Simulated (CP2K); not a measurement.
# Cs2AgBiBr6 (Fm-3m) in CP2K: settings compared

One crystal, Cs2AgBiBr6, is run at these levels: PBEsol, PBEsol+D3(BJ); tasks: relaxation of cell and atoms.

All numbers are computed with CP2K 2026.2; they aren't measurements. Logs are shortened: lines on timing, memory, paths and dates and some standing lists are left out, and cuts for length are marked.

## Step 1: The crystal as given

The structure is cubic, space group Fm-3m (No. 225). Conventional cell: a = 11.232 Å, b = 11.232 Å, c = 11.232 Å, α = 90.00°, β = 90.00°, γ = 90.00°. Around Bi (site symmetry m-3m) lie 6 Br at 2.81 Å. Around Cs (site symmetry -43m) lie 12 Br at 3.97 Å. Ag (site symmetry m-3m) is surrounded by 6 Br at 2.80 Å. Around Br (site symmetry 4mm) lie 1 Ag at 2.80 Å and 1 Bi at 2.81 Å.

## Step 2: Relaxation of cell and atoms, PBEsol

Input file cs2agbibr6_vcrelax.inp:

```
&GLOBAL
  PROJECT cs2agbibr6_vcrelax
  RUN_TYPE CELL_OPT
  PRINT_LEVEL LOW
&END GLOBAL
&FORCE_EVAL
  METHOD QS
  STRESS_TENSOR ANALYTICAL
  &DFT
    BASIS_SET_FILE_NAME BASIS_MOLOPT_UZH
    POTENTIAL_FILE_NAME POTENTIAL_UZH
    &MGRID
      CUTOFF 450
      REL_CUTOFF 60
      NGRIDS 4
    &END MGRID
    &QS
      METHOD GPW
      EPS_DEFAULT 1.0E-10
      EXTRAPOLATION USE_PREV_P
    &END QS
    &KPOINTS
      SCHEME MONKHORST-PACK 3 3 3
      GAMMA_CENTERED T
    &END KPOINTS
    &SCF
      SCF_GUESS ATOMIC
      EPS_SCF 1.0E-6
      MAX_SCF 100
      ADDED_MOS 29
      CHOLESKY OFF
      EPS_EIGVAL 1.0E-7
      &DIAGONALIZATION ON
        ALGORITHM STANDARD
      &END DIAGONALIZATION
      &MIXING ON
        METHOD BROYDEN_MIXING
        ALPHA 0.4
        BETA 1.5
        NBUFFER 8
      &END MIXING
      &SMEAR ON
        METHOD FERMI_DIRAC
        ELECTRONIC_TEMPERATURE 580.23
      &END SMEAR
    &END SCF
    &XC
      &XC_FUNCTIONAL
        &GGA_X_PBE_SOL
        &END GGA_X_PBE_SOL
        &GGA_C_PBE_SOL
        &END GGA_C_PBE_SOL
      &END XC_FUNCTIONAL
    &END XC
    &PRINT
      &KPOINTS ON
      &END KPOINTS
      &MULLIKEN ON
        &EACH
          CELL_OPT 0
        &END EACH
        ADD_LAST NUMERIC
      &END MULLIKEN
      &MO ON
        ENERGIES T
        OCCUPATION_NUMBERS T
        &EACH
          QS_SCF 0
          CELL_OPT 0
        &END EACH
        ADD_LAST NUMERIC
      &END MO
      &LOWDIN ON
        &EACH
          CELL_OPT 0
        &END EACH
        ADD_LAST NUMERIC
      &END LOWDIN
      &HIRSHFELD ON
        SHAPE_FUNCTION DENSITY
        &EACH
          CELL_OPT 0
        &END EACH
        ADD_LAST NUMERIC
      &END HIRSHFELD
    &END PRINT
  &END DFT
  &SUBSYS
    &CELL
      A 7.9423647876 0.0000000000 0.0000000000
      B 3.9711823938 6.8782896722 0.0000000000
      C 3.9711823938 2.2927632241 6.4849136936
      PERIODIC XYZ
    &END CELL
    &COORD
      SCALED
      Bi  0.0000000000 0.0000000000 0.0000000000
      Cs  0.7500000000 0.7500000000 0.7500000000
      Cs  0.2500000000 0.2500000000 0.2500000000
      Ag  0.5000000000 0.5000000000 0.5000000000
      Br  0.7494500000 0.7494500000 0.2505500000
      Br  0.2505500000 0.2505500000 0.7494500000
      Br  0.7494500000 0.2505500000 0.2505500000
      Br  0.7494500000 0.2505500000 0.7494500000
      Br  0.2505500000 0.7494500000 0.7494500000
      Br  0.2505500000 0.7494500000 0.2505500000
    &END COORD
    &KIND Bi
      BASIS_SET TZVP-MOLOPT-PBE-GTH-q5
      POTENTIAL GTH-PBE-q5
    &END KIND
    &KIND Cs
      BASIS_SET TZVP-MOLOPT-PBE-GTH-q9
      POTENTIAL GTH-PBE-q9
    &END KIND
    &KIND Ag
      BASIS_SET TZVP-MOLOPT-PBE-GTH-q11
      POTENTIAL GTH-PBE-q11
    &END KIND
    &KIND Br
      BASIS_SET TZVP-MOLOPT-PBE-GTH-q7
      POTENTIAL GTH-PBE-q7
    &END KIND
    &PRINT
      &ATOMIC_COORDINATES ON
      &END ATOMIC_COORDINATES
      &CELL ON
      &END CELL
    &END PRINT
  &END SUBSYS
  &PRINT
    &FORCES ON
    &END FORCES
    &STRESS_TENSOR ON
    &END STRESS_TENSOR
  &END PRINT
&END FORCE_EVAL
&MOTION
  &CELL_OPT
    OPTIMIZER BFGS
    MAX_ITER 40
    MAX_FORCE [eV*angstrom^-1] 0.03
    RMS_FORCE [eV*angstrom^-1] 0.03
    MAX_DR 1.0E-2
    RMS_DR 1.0E-2
    EXTERNAL_PRESSURE [bar] 0.0
    PRESSURE_TOLERANCE [bar] 200
    KEEP_SPACE_GROUP T
  &END CELL_OPT
  &PRINT
    &TRAJECTORY ON
    &END TRAJECTORY
    &CELL ON
    &END CELL
    &FORCES ON
    &END FORCES
    &STRESS ON
    &END STRESS
    &RESTART OFF
    &END RESTART
    &RESTART_HISTORY OFF
    &END RESTART_HISTORY
  &END PRINT
&END MOTION
```

Potentials or basis: POTENTIAL_UZH Bi GTH-PBE-q5, Cs GTH-PBE-q9, Ag GTH-PBE-q11, Br GTH-PBE-q7; TZVP-MOLOPT-PBE-GTH basis.

Run with:

```sh
OMP_NUM_THREADS=1 cp2k.psmp -i cs2agbibr6_vcrelax.inp -o cs2agbibr6_vcrelax.out
```

cs2agbibr6_vcrelax.out:

```text

 CP2K| version string:                                       CP2K version 2026.2
 CP2K| Input file name                                    cs2agbibr6_vcrelax.inp

 GLOBAL| Force Environment number                                              1
 GLOBAL| Basis set file name                                    BASIS_MOLOPT_UZH
 GLOBAL| Potential file name                                       POTENTIAL_UZH
 GLOBAL| MM Potential file name                                     MM_POTENTIAL
 GLOBAL| Coordinate file name                                      __STD_INPUT__
 GLOBAL| Method name                                                        CP2K
 GLOBAL| Project name                                         cs2agbibr6_vcrelax
 GLOBAL| Run type                                                       CELL_OPT
 GLOBAL| FFT library                                                       FFTW3
 GLOBAL| Diagonalization library                                       ScaLAPACK
 GLOBAL| Cholesky decomposition library                                ScaLAPACK
 GLOBAL| DGEMM library                                                      BLAS
 GLOBAL| Direct generalized diagonalization requested                          F
 GLOBAL| Matrix multiplication library                                 ScaLAPACK
 GLOBAL| Global print level                                                  LOW
 GLOBAL| Total number of message passing processes                             1
 GLOBAL| Number of threads for this process                                    1
 GLOBAL| CPU model name                                                  UNKNOWN

 CELL| Volume [angstrom^3]:                                           354.270094
 CELL| Vector a [angstrom]:       7.942     0.000     0.000   |a| =     7.942365
 CELL| Vector b [angstrom]:       3.971     6.878     0.000   |b| =     7.942365
 CELL| Vector c [angstrom]:       3.971     2.293     6.485   |c| =     7.942365
 CELL| Angle (b,c), alpha [degree]:                                    60.000000
 CELL| Angle (a,c), beta  [degree]:                                    60.000000
 CELL| Angle (a,b), gamma [degree]:                                    60.000000
 CELL| Numerically orthorhombic:                                              NO
 CELL| Periodicity                                                           XYZ

 CELL_REF| Volume [angstrom^3]:                                       354.270094
 CELL_REF| Vector a [angstrom     7.942     0.000     0.000   |a| =     7.942365
 CELL_REF| Vector b [angstrom     3.971     6.878     0.000   |b| =     7.942365
 CELL_REF| Vector c [angstrom     3.971     2.293     6.485   |c| =     7.942365
 CELL_REF| Angle (b,c), alpha [degree]:                                60.000000
 CELL_REF| Angle (a,c), beta  [degree]:                                60.000000
 CELL_REF| Angle (a,b), gamma [degree]:                                60.000000
 CELL_REF| Numerically orthorhombic:                                          NO
 CELL_REF| Periodicity                                                       XYZ

 GENERATE|  Preliminary Number of Bonds generated:                             0
 GENERATE|  Achieved consistency in connectivity generation.

 *******************************************************************************
 *******************************************************************************
 **            Copyright (C) by CP2K developers group (2000-2026)             **
 *******************************************************************************

 TOTAL NUMBERS AND MAXIMUM NUMBERS

  Total number of            - Atomic kinds:                                   4
                             - Atoms:                                         10
                             - Shell sets:                                    10
                             - Shells:                                        75
                             - Primitive Cartesian functions:                 46
                             - Cartesian basis functions:                    204
                             - Spherical basis functions:                    189

  Maximum angular momentum of- Orbital basis functions:                        3
                             - Local part of the GTH pseudopotential:          2
                             - Non-local part of the GTH pseudopotential:      4
[... 493 lines left out ...]
 OPT| Maximum step size is converged                                          NO
 OPT|
 OPT| RMS step size                                                 0.0336467196
 OPT| Convergence limit for RMS step size                           0.0100000000
 OPT| RMS step size is converged                                              NO
 OPT|
 OPT| Maximum gradient                                              0.0004555674
 OPT| Convergence limit for maximum gradient                        0.0005834072
 OPT| Maximum gradient is converged                                          YES
 OPT|
 OPT| RMS gradient                                                  0.0002537876
 OPT| Convergence limit for RMS gradient                            0.0005834072
 OPT| RMS gradient is converged                                              YES
 OPT|
 OPT| Pressure deviation [bar]                                    631.5110179426
 OPT| Pressure tolerance [bar]                                    200.0000000000
 OPT| Pressure is converged                                                   NO
 OPT| **************************************************************************
[... 421 lines left out ...]
 OPT|
 OPT| RMS step size                                                 0.0001342671
 OPT| Convergence limit for RMS step size                           0.0100000000
 OPT| RMS step size is converged                                             YES
 OPT|
 OPT| Maximum gradient                                              0.0001264551
 OPT| Convergence limit for maximum gradient                        0.0005834072
 OPT| Maximum gradient is converged                                          YES
 OPT|
 OPT| RMS gradient                                                  0.0000398136
 OPT| Convergence limit for RMS gradient                            0.0005834072
 OPT| RMS gradient is converged                                              YES
 OPT|
 OPT| Pressure deviation [bar]                                    189.3166779309
 OPT| Pressure tolerance [bar]                                    200.0000000000
 OPT| Pressure is converged                                                  YES
 OPT| **************************************************************************

 *******************************************************************************
 ***                    GEOMETRY OPTIMIZATION COMPLETED                      ***
 *******************************************************************************

 write_final_structure: Optimization converged, writing XYZ file gladly:
  cs2agbibr6_vcrelax-FINAL-1_5.xyz

 write_final_structure: Optimization converged, writing CIF file gladly:
  cs2agbibr6_vcrelax-FINAL-1_5.cif

 write_final_structure: Done!

                    Reevaluating energy at the minimum

 CELL| Volume [angstrom^3]:                                           357.866431
 CELL| Vector a [angstrom]:       7.963     0.000     0.000   |a| =     7.963328
 CELL| Vector b [angstrom]:       3.971     6.902     0.000   |b| =     7.963336
 CELL| Vector c [angstrom]:       3.971     2.293     6.511   |c| =     7.963339
 CELL| Angle (b,c), alpha [degree]:                                    60.116091
 CELL| Angle (a,c), beta  [degree]:                                    60.087114
 CELL| Angle (a,b), gamma [degree]:                                    60.087099
 CELL| Numerically orthorhombic:                                              NO
 CELL| Periodicity                                                           XYZ
[... 1052 lines left out ...]
 MO|     66               0.504742              13.734739               0.000000
 MO|     67               0.587409              15.984221               0.000000
 MO| Sum:                                                              76.000000
 MO| E(Fermi):            0.099679 a.u.          2.712412 eV

 !-----------------------------------------------------------------------------!
                     Mulliken Population Analysis

 #  Atom  Element  Kind  Atomic population                           Net charge
       1     Bi       1          4.410113                              0.589887
       2     Cs       2          8.220018                              0.779982
       3     Cs       2          8.220018                              0.779982
       4     Ag       3         10.466382                              0.533618
       5     Br       4          7.447359                             -0.447359
       6     Br       4          7.447357                             -0.447357
       7     Br       4          7.447020                             -0.447020
       8     Br       4          7.447356                             -0.447356
       9     Br       4          7.447020                             -0.447020
      10     Br       4          7.447356                             -0.447356
 # Total charge                             76.000000                 -0.000000

 !-----------------------------------------------------------------------------!

 !-----------------------------------------------------------------------------!
                           Hirshfeld Charges

  #Atom  Element  Kind  Ref Charge     Population                    Net charge
      1       Bi     1       5.000          4.588                         0.412
      2       Cs     2       9.000          8.827                         0.173
      3       Cs     2       9.000          8.827                         0.173
      4       Ag     3      11.000         10.802                         0.198
      5       Br     4       7.000          7.159                        -0.159
      6       Br     4       7.000          7.159                        -0.159
      7       Br     4       7.000          7.159                        -0.159
      8       Br     4       7.000          7.159                        -0.159
      9       Br     4       7.000          7.159                        -0.159
     10       Br     4       7.000          7.159                        -0.159

  Total Charge                                                           -0.000
 !-----------------------------------------------------------------------------!

 LOWDIN POPULATION ANALYSIS

 #  Atom  Element  Kind  Atomic population                           Net charge
       1     Bi       1          5.374199                             -0.374199
       2     Cs       2          8.628955                              0.371045
       3     Cs       2          8.628955                              0.371045
       4     Ag       3         14.407856                             -3.407856
       5     Br       4          6.493542                              0.506458
       6     Br       4          6.493542                              0.506458
       7     Br       4          6.492934                              0.507066
       8     Br       4          6.493541                              0.506459
       9     Br       4          6.492934                              0.507066
      10     Br       4          6.493541                              0.506459
 # Total charge                             76.000000                 -0.000000

 ENERGY| Total FORCE_EVAL ( QS ) energy [hartree]           -163.368889722742068
```

Wall time 9.6 min (1 thread of Arm Neoverse V1, shared host); peak memory 1.2 GiB.

Results:

```yaml
Free_energy: -4445.4936 eV
Relaxed_volume: 35.79 Å³/atom
Relaxed_cell: a = 7.963 Å, b = 7.963 Å, c = 7.963 Å, α = 60.12°, β = 60.09°, γ = 60.09°
Space_group_after_relaxing_to_0.05_Å: Fm-3m (No. 225)
Energy_gained_by_relaxing: 7.8 meV/atom
Ionic_steps: 7
Pressure_after_relaxing: 0.0 GPa
Largest_force_after_relaxing: 0.004 eV/Å
Band_gap_on_the_k_mesh: 1.67 eV, indirect (least direct gap 2.35 eV)
Mulliken_charges: Bi +0.59; Cs +0.78; Ag +0.53; Br -0.45 e
Hirshfeld_charges: Bi +0.41; Cs +0.17; Ag +0.20; Br -0.16 e
```

Forces on the atoms (eV/Å):
```
Bi   0.000  0.000  0.000
Cs  -0.001  0.000  0.000
Cs   0.001  0.000  0.000
Ag   0.000  0.000  0.000
Br   0.002  0.002 -0.003
Br  -0.002 -0.002  0.003
Br   0.001  0.000  0.000
Br   0.002 -0.003  0.003
Br  -0.001  0.000  0.000
Br  -0.002  0.003 -0.003
```

The path:
| step | energy change (eV) | largest force (eV/Å) | volume (Å³) |
| --- | --- | --- | --- |
| 1 | 0.0000 | 0.4856 | 354.27 |
| 2 | -0.0153 | 0.4340 | 354.63 |
| 3 | -0.0781 | 0.0311 | 357.58 |
| 4 | -0.0784 | 0.0028 | 357.81 |
| 5 | -0.0784 | 0.0034 | 357.83 |
| 6 | -0.0784 | 0.0043 | 357.87 |
| 7 | -0.0784 | 0.0043 | 357.87 |

Final structure:
```
Bi Cs Ag Br
1.0
     7.96333    0.00000    0.00000
     3.97118    6.90250    0.00000
     3.97118    2.29276    6.51059
Bi Cs Ag Br
1 2 1 6
Direct
  0.00000 0.00000 0.00000
  0.75000 0.75000 0.75000
  0.25000 0.25000 0.25000
  0.50000 0.50000 0.50000
  0.74502 0.74502 0.25498
  0.25498 0.25498 0.74502
  0.74502 0.25498 0.25498
  0.74502 0.25498 0.74502
  0.25498 0.74502 0.74502
  0.25498 0.74502 0.25498
```

Caveat: Mulliken charges move with the basis; the potentials were made for another functional, which shifts forces and pressure; spin-orbit coupling is left out, which as a rule narrows the gap of such compounds by several tenths of an eV; an odd mesh through Γ misses points on the zone boundary, where band edges often lie; the basis of atomic orbitals isn't converged, which shifts pressures, moduli and gaps. Zero-point motion and thermal expansion aren't in these numbers.

(Part 1 of 2 ends here.)
